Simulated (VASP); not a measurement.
Crystal: CrSBr.

```
CELL_PARAMETERS angstrom
3.54046 0.00000 0.00000
0.00000 4.75547 0.00000
0.00000 0.00000 8.39404
ATOMIC_POSITIONS crystal
Br 0.50000 0.50000 0.33404
Br 0.00000 0.00000 0.66596
Cr 0.00000 0.50000 0.12126
Cr 0.50000 0.00000 0.87874
S 0.00000 0.00000 0.07050
S 0.50000 0.50000 0.92950
```

The cell is a database's computed one.

Program: VASP 6.6.1. Alike in all runs: task single point; potentials or basis VASP PAW PBE potentials, release 64 (Br, Cr_pv, S); spin collinear, ferromagnetic start; cell as given; k mesh 6 × 5 × 3; cutoff (eV) 520; smearing fermi-dirac 0.05 eV.

Question: Order these runs on this cell by their pressure, lowest first.
A. level PBE+U; U Cr d U = 8 eV
B. level PBE+U; U Cr d U = 2 eV
C. level PBE+U; U Cr d U = 4 eV
D. level PBE+U; U Cr d U = 6 eV
E. level PBE

Answer: E (0.2 GPa), B (1.9 GPa), C (3.6 GPa), D (5.2 GPa), A (6.9 GPa).

Caveats: only a ferromagnetic start was run, and an antiferromagnetic order may lie lower in energy.

Wall-clock times with 6 atoms in the input: PBE+U single point (4 runs), 7.2 to 9.8 min each; PBE single point, 7.8 min. They ran on one MPI rank of AMD EPYC 7571. The times give a sense of scale, and aren't a controlled comparison. The hosts were shared, so the times are rough.
